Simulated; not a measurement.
# HgO: the cost of one run

Computed with an electronic-structure code (DFT PBE+D3(BJ), scalar-relativistic, plane waves, PAW, unless a step's input says otherwise).

5 further runs of the same task are left out: 1 that didn't finish, 4 set aside as unsound or not needed.

**1. The structure to begin with**

Symmetry: P3_221, No. 154, trigonal system. Conventional cell: a = 4.524 Å, b = 4.524 Å, c = 10.250 Å, α = 90.00°, β = 90.00°, γ = 120.00°. Around Hg (site symmetry 2) lie 4 Te at 2.75 to 3.13 Å. Te (site symmetry 2) has 4 Hg at 2.75 to 3.13 Å as nearest neighbours.

Structure file:

```cif
data_structure
_symmetry_space_group_name_H-M 'P3_221'
_symmetry_Int_Tables_number 154
_cell_length_a 4.5238
_cell_length_b 4.5238
_cell_length_c 10.2498
_cell_angle_alpha 90.000
_cell_angle_beta 90.000
_cell_angle_gamma 120.000
_cell_volume 181.66
loop_
_atom_site_label
_atom_site_type_symbol
_atom_site_symmetry_multiplicity
_atom_site_Wyckoff_symbol
_atom_site_fract_x
_atom_site_fract_y
_atom_site_fract_z
_atom_site_occupancy
Hg1 Hg 3 a 0.65125 0.65125 0.00000 1
Te1 Te 3 b 0.54357 0.54357 0.50000 1
```

It goes back to an entry of the Materials Project, which need not be the stable form.

This cell was relaxed beforehand with the same method: volume 30.28 Å³/atom, gap on the mesh 0.43 eV.

**2. Te → O: the starting cell**

HgO starts from the relaxed positions of HgTe, with all lengths scaled by 0.816, a guess from tabulated radii.

**3. Probe: one point at the start (HgO)**

Input file input.yaml:

```yaml
crystal:
  lattice:
    - [3.6893256131, 0.0, 0.0]
    - [-1.8446628066, 3.1950497038, 0.0]
    - [0.0, 0.0, 8.3590568862]
  atoms:
    - { symbol: Hg, position: [0.6512493676, 0.6512493676, 0.0] }
    - { symbol: Hg, position: [0.3487506324, 0.0, 0.6666666667] }
    - { symbol: Hg, position: [0.0, 0.3487506324, 0.3333333333] }
    - { symbol: O, position: [0.5435685535, 0.5435685535, 0.5] }
    - { symbol: O, position: [0.4564314465, 0.0, 0.1666666667] }
    - { symbol: O, position: [0.0, 0.4564314465, 0.8333333333] }
basis:
  ecutwfc: 420
kpoints:
  mp_grid: { grid: [6, 6, 2] }
hamiltonian:
  xc: pbe
  dispersion: d3bj
scf:
  occupations: { method: gaussian, width: 0.1 }
output:
  forces: true
  stress: true
  eigenvalues: true
```

On the command line:

```sh
$ dft run input.yaml --threads 1 --pin off --max-ram 2560MiB --backend cpu --events-out ev --progress --plain --runs-dir out
```

What time and memory should one allow on 1 thread of Intel Xeon 6975P-C (Granite Rapids), shared host?

About 2.5 s, with a peak of 0.38 GiB.
